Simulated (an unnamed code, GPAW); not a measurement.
# MgS with GLLB-SC from a Python script

These are simulated results from GPAW 26.7.0, not measurements. The cell began as a measured structure and was relaxed with r2SCAN in plane waves (unnamed code). All runs are without spin polarisation.

The symmetry is Fm-3m (No. 225, cubic); conventional cell a = 5.203 Å, 17.61 Å³ an atom. Around Mg lie 6 S at 2.60 Å; around S lie 6 Mg at 2.60 Å.

GLLB-SC is a model potential. Its fundamental gap is the Kohn-Sham gap plus a derivative discontinuity, which the script evaluates at the band edges among the listed k points. Its total energy isn't variational and serves nothing here.

Input script:

```python
import json
from ase import Atoms
from gpaw import GPAW, PW, FermiDirac

atoms = Atoms(['Mg', 'S'],
              cell=[[0.0, 2.60151774, 2.60151774], [2.60151774, 0.0, 2.60151774], [2.60151774, 2.60151774, 0.0]],
              scaled_positions=[[0.0, 0.0, 0.0], [0.5, 0.5, 0.5]],
              pbc=True)
calc = GPAW(mode=PW(400), xc='GLLBSC', kpts={'size': (6, 6, 6), 'gamma': True},
            occupations=FermiDirac(0.02), maxiter=100, legacy_gpaw=True, txt='gpaw.txt')
atoms.calc = calc
res = {'energy': atoms.get_potential_energy(force_consistent=True)}
res['electrons'] = calc.get_number_of_electrons()
res['k'] = calc.get_ibz_k_points().tolist()
res['levels'] = [calc.get_eigenvalues(kpt=i).tolist() for i in range(len(res['k']))]
points = [[0.0, 0.0, 0.0], [0.5, 0.0, 0.5], [0.625, 0.25, 0.625], [0.375, 0.375, 0.75], [0.5, 0.5, 0.5], [0.5, 0.25, 0.75], [0.0, 0.5, 0.5]]
bands = calc.fixed_density(kpts=points, symmetry='off', nbands=round(res['electrons']) // 2 + 6, convergence={'bands': -2}, txt='bands.txt')
res['points'] = [bands.get_eigenvalues(kpt=i).tolist() for i in range(len(points))]
homo, lumo = bands.get_homo_lumo()
potential = calc.hamiltonian.xc.response.calculate_discontinuity_potential(homo, lumo)
res['discontinuity'] = bands.hamiltonian.xc.response.calculate_discontinuity(potential)
json.dump(res, open('results.json', 'w'))
print('free energy (eV):', round(res['energy'], 5))
```

Command: `python run.py`.

The log gpaw.txt, trimmed of paths, versions and times, then the last line on the terminal. An iter line gives the energy in eV and the logarithms of the changes of orbitals (plane waves alone) and density (c: converged):

```
___ ___ ___ _ _ _
 |   |   |_  | | | |

 | | | | | . | | | |

 |__ |  _|___|_____|  26.7.0
 |___|_|

Input parameters:
  kpts: {gamma: True,
         size: (6, 6, 6)}
  maxiter: 100
  mode: {ecut: 400.0,
         name: pw}
  occupations: {fixmagmom: False,
                name: fermi-dirac,
                width: 0.02}
  xc: GLLBSC

System changes: positions, numbers, cell, pbc, initial_charges, initial_magmoms

Initialize ...

species:
  Mg:
    name:    Magnesium
    Z:       12.0
    valence: 10
    core:    2
    charge:  0.0  # [|e|]
    compensation charges:
      type: gauss
      rc: 0.33  # [Å]
      lmax: 2
    cutoffs:
      filter: 1.86  # [Å]
      core: 0.54  # [Å]
    projectors
    | kind |    occ | energy [eV] | rcut [Å] |

    |------|--------|-------------|----------|

    |   2s |  2.000 |     -81.998 |    1.090 |

    |   3s |  2.000 |      -6.877 |    1.090 |

    |   2p |  6.000 |     -48.239 |    1.085 |

    |   3p |  0.000 |      -3.605 |    1.085 |

    |    d |        |       0.000 |    1.037 |

    Using partial waves for Mg as LCAO basis

  S:
    name:    Sulfur
    Z:       16.0
    valence: 6
    core:    10
    charge:  0.0  # [|e|]
    compensation charges:
      type: gauss
      rc: 0.24  # [Å]
      lmax: 2
    cutoffs:
      filter: 1.77  # [Å]
      core: 1.66  # [Å]
    projectors
    | kind |    occ | energy [eV] | rcut [Å] |

    |------|--------|-------------|----------|

    |   3s |  2.000 |     -20.260 |    0.974 |

    |   3p |  4.000 |     -10.120 |    0.979 |

    |    s |        |       6.952 |    0.974 |

    |    p |        |      17.091 |    0.979 |

    |    d |        |       0.000 |    0.900 |

    Using partial waves for S as LCAO basis

Reference energy: -16276.871547  # eV

Spin-paired calculation

Convergence criteria:
 Maximum [total energy] change in last 3 cyles: 0.0005 eV / valence electron
 Maximum integral of absolute [dens]ity change: 0.0001 electrons / valence electron
 Maximum integral of absolute [eigenst]ate change: 4e-08 eV^2 / valence electron
 Maximum number of scf [iter]ations: 100
 (Square brackets indicate name in SCF output, whereas a 'c' in
 the SCF output indicates the quantity has converged.)

Symmetries present (total): 48

  ( 1  0  0)  ( 1  0  0)  ( 1  0  0)  ( 1  0  0)  ( 1  0 -1)  ( 1  0 -1)
  ( 1  0 -1)  ( 1 -1  0)  ( 0  1  0)  ( 0  0  1)  ( 1  0  0)  ( 1 -1  0)
  ( 1 -1  0)  ( 1  0 -1)  ( 0  0  1)  ( 0  1  0)  ( 1 -1  0)  ( 1  0  0)

  ( 1  0 -1)  ( 1  0 -1)  ( 1 -1  0)  ( 1 -1  0)  ( 1 -1  0)  ( 1 -1  0)
  ( 0  1 -1)  ( 0  0 -1)  ( 1  0  0)  ( 1  0 -1)  ( 0 -1  1)  ( 0 -1  0)
  ( 0  0 -1)  ( 0  1 -1)  ( 1  0 -1)  ( 1  0  0)  ( 0 -1  0)  ( 0 -1  1)

  ( 0  1  0)  ( 0  1  0)  ( 0  1  0)  ( 0  1  0)  ( 0  1 -1)  ( 0  1 -1)
  ( 1  0  0)  ( 0  1 -1)  ( 0  0  1)  (-1  1  0)  ( 1  0 -1)  ( 0  1  0)
  ( 0  0  1)  (-1  1  0)  ( 1  0  0)  ( 0  1 -1)  ( 0  0 -1)  (-1  1  0)

  ( 0  1 -1)  ( 0  1 -1)  ( 0  0  1)  ( 0  0  1)  ( 0  0  1)  ( 0  0  1)
  ( 0  0 -1)  (-1  1  0)  ( 1  0  0)  ( 0  1  0)  ( 0 -1  1)  (-1  0  1)
  ( 1  0 -1)  ( 0  1  0)  ( 0  1  0)  ( 1  0  0)  (-1  0  1)  ( 0 -1  1)

  ( 0  0 -1)  ( 0  0 -1)  ( 0  0 -1)  ( 0  0 -1)  ( 0 -1  1)  ( 0 -1  1)
[... 5 lines left out ...]
  ( 1 -1  0)  ( 0  0  1)  ( 0 -1  1)  (-1  0  0)  ( 1 -1  0)  ( 0  0 -1)

  (-1  1  0)  (-1  1  0)  (-1  1  0)  (-1  1  0)  (-1  0  1)  (-1  0  1)
  ( 0  1  0)  ( 0  1 -1)  (-1  0  1)  (-1  0  0)  ( 0  0  1)  ( 0 -1  1)
  ( 0  1 -1)  ( 0  1  0)  (-1  0  0)  (-1  0  1)  ( 0 -1  1)  ( 0  0  1)

  (-1  0  1)  (-1  0  1)  (-1  0  0)  (-1  0  0)  (-1  0  0)  (-1  0  0)
  (-1  1  0)  (-1  0  0)  ( 0  0 -1)  ( 0 -1  0)  (-1  1  0)  (-1  0  1)
  (-1  0  0)  (-1  1  0)  ( 0 -1  0)  ( 0  0 -1)  (-1  0  1)  (-1  1  0)

216 k-points: 6 x 6 x 6 Monkhorst-Pack grid + [1/12,1/12,1/12]
16 k-points in the irreducible part of the Brillouin zone
       k-points in crystal coordinates                weights
   0:     0.00000000    0.00000000    0.00000000          1/216
   1:     0.16666667    0.16666667    0.00000000          6/216
   2:     0.16666667    0.16666667    0.16666667          8/216
   3:     0.33333333    0.16666667    0.16666667         12/216
   4:     0.33333333    0.33333333   -0.33333333         12/216
   5:     0.33333333    0.33333333    0.00000000          6/216
   6:     0.33333333    0.33333333    0.16666667         24/216
   7:     0.33333333    0.33333333    0.33333333          8/216
   8:     0.50000000    0.33333333   -0.33333333         24/216
   9:     0.50000000    0.33333333   -0.16666667         12/216
          ...
  15:     0.50000000    0.50000000    0.50000000          4/216

Wave functions: Plane wave expansion
  Cutoff energy: 400.000 eV
  Number of coefficients (min, max): 609, 650
  Pulay-stress correction: 0.000000 eV/Ang^3 (de/decut=0.000000)
  Using FFTW library
  ScaLapack parameters: grid=1x1, blocksize=None
  Wavefunction extrapolation:
    Improved wavefunction reuse through dual PAW basis

Occupation numbers: Fermi-Dirac:
  width: 0.0200  # eV

Eigensolver
   Davidson(niter=2)

Densities:
  Coarse grid: 18*18*18 grid
  Fine grid: 36*36*36 grid
  Total Charge: 0.000000

Density mixing:
  Method: separate
  Backend: msr1
  Linear mixing parameter: 0.05
  old densities: 10
  Width of damping distribution: 1.1
  Damping of long wavelength oscillations: 20

Hamiltonian:
  XC and Coulomb potentials evaluated on a 36*36*36 grid
  Using the GLLBSC Exchange-Correlation functional
  External potential:
    NoExternalPotential

XC parameters: GLLBSC functional being used consists of
  -----------------------------------------------------------------------
  | Weight | Module     | Description                                   |

  -----------------------------------------------------------------------
  |  1.000 | SCREENING  | GGA_X_PBE_SOL with 2 nearest neighbor stencil |

  |  1.000 | RESPONSE   | eps=0.0500 eV                                 |

  |  1.000 | XC         | GGA_C_PBE_SOL with 2 nearest neighbor stencil |

  -----------------------------------------------------------------------

Total number of cores used: 1

Number of atoms: 2
Number of atomic orbitals: 12
Number of bands in calculation: 12
Number of valence electrons: 16
Bands to converge: occupied

... initialized

Initializing position-dependent things.

Density initialized from atomic densities
Creating initial wave functions:
  12 bands from LCAO basis set
Positions:
   0 Mg     0.000000    0.000000    0.000000    ( 0.0000,  0.0000,  0.0000)
   1 S      2.601518    2.601518    2.601518    ( 0.0000,  0.0000,  0.0000)

Unit cell:
           periodic     x           y           z      points  spacing
  1. axis:    yes    0.000000    2.601518    2.601518    18     0.1669
  2. axis:    yes    2.601518    0.000000    2.601518    18     0.1669
  3. axis:    yes    2.601518    2.601518    0.000000    18     0.1669

  Lengths:   3.679102   3.679102   3.679102
  Angles:   60.000000  60.000000  60.000000

Effective grid spacing dv^(1/3) = 0.1821

iter:   1   -10.252777
iter:   2   -11.057088   -0.89  -1.19
iter:   3   -11.205810   -2.03  -1.06
iter:   4   -11.040871   -3.10  -1.04
iter:   5   -11.413745   -2.71  -1.08
iter:   6   -10.355515   -1.85  -1.01
iter:   7    -9.315510   -1.55  -1.24
iter:   8    -8.984626   -1.98  -1.67
iter:   9    -9.003799   -1.72  -1.59
iter:  10    -9.027587   -3.26  -1.73
iter:  11    -9.078209   -3.45  -1.96
iter:  12    -9.098147   -4.00  -2.39
iter:  13    -9.108828   -4.57  -2.93
iter:  14    -9.105354   -5.80  -3.55
iter:  15    -9.104496c  -6.87  -4.11c
iter:  16    -9.104845c  -7.93c -4.47c

Converged after 16 iterations.

Energy contributions relative to reference atoms: (reference = -16276.871547)

Kinetic:        +24.295866
Potential:      -20.997558
External:        +0.000000
XC:             -12.421351
Entropy (-ST):   -0.000000
Local:           +0.018198
SIC:             +0.000000
--------------------------
Free energy:     -9.104845
Extrapolated:    -9.104845

GLLBSC response reference energy: 3.26941 eV (from HOMO)

Showing only first 2 kpts
 Kpt  Band  Eigenvalues  Occupancy
  0     6      3.26908    2.00000
  0     7      3.26908    2.00000
  0     8      7.92542    0.00000
  0     9     11.57134    0.00000

  1     6      2.77092    2.00000
  1     7      2.77092    2.00000
  1     8      9.41717    0.00000
  1     9     10.17574    0.00000

Fermi level: 4.54924

Gap: 3.782 eV
Transition (v -> c):
  (s=0, k=0, n=7, [0.00, 0.00, 0.00]) -> (s=0, k=12, n=8, [0.50, 0.50, 0.00])
Direct/indirect transitions are different
Direct gap: 4.656 eV
Transition at: (s=0, k=0, n=7, [0.00, 0.00, 0.00])

free energy (eV): -9.10485
```

The gap in the log is over the mesh alone; results.json adds the listed points. GLLB-SC gives a gap of 5.38 eV (3.782 eV Kohn-Sham over the listed points plus 1.599 eV discontinuity). On the same cell, plane-wave PBE (unnamed code, 8×8×8 k points and the special points) gives a gap of 2.79 eV and r2SCAN a gap of 3.46 eV; on shared hosts these took about 1.3 and 2.9 core-seconds on the 2-atom cell. Semilocal gaps usually lie below measured ones.
